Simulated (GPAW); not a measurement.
The system is Ni.

```
Ni
1.0
     0.00000    1.73757    1.73757
     1.73757    0.00000    1.73757
     1.73757    1.73757    0.00000
Ni
1
Direct
  0.00000 0.00000 0.00000
```

* Program: GPAW 26.7.0
* Task: relaxation of cell and atoms
* Functional: PBEsol
* Dispersion: D3(BJ)
* Potentials or basis: PAW data sets generated in the run's folder for this functional
* Cutoff: 600 eV
* Basis: pw
* k mesh: 13 × 13 × 13
* Occupations: fermi-dirac, width 0.05 eV
* Spin: collinear spin, ferromagnetic start
* Starting moments: [1.0] μB

At the start: pressure -6.0 GPa; volume 10.49 Å³/atom.

Task: How do energy, volume and symmetry change on relaxing?

Result: Over 3 steps the energy falls by 5.1 meV/atom and the volume is 10.23 Å³/atom (-2.5 %); space group Fm-3m (No. 225, to 0.05 Å); moment 0.63 μB per cell.

Step by step:
| step | energy change (eV) | largest force (eV/Å) | pressure (GPa) | volume (Å³) |
| --- | --- | --- | --- | --- |
| 1 | 0.0000 | 0.0000 | -5.97 | 10.49 |
| 2 | -0.0045 | 0.0000 | -2.06 | 10.32 |
| 3 | -0.0051 | 0.0000 | 0.08 | 10.23 |

Final structure:
```xyz
1
Lattice="0.0000 1.7229 1.7229 1.7229 0.0000 1.7229 1.7229 1.7229 0.0000" Properties=species:S:1:pos:R:3 pbc="T T T"
Ni    0.0000    0.0000    0.0000
```

Caveat: each step starts from the last one's moments, so a moment once lost doesn't come back; the stock nickel data set gives pressures a few GPa off other programs; the real-space grid changes only in steps as the cell moves; pairwise dispersion overbinds metals, which lowers pressure and volume.

Run time: the PBEsol+D3(BJ) cell relaxation behind this needed 69 s of wall time on one thread of Arm Neoverse V1. The host was shared with other jobs, which can slow a run.
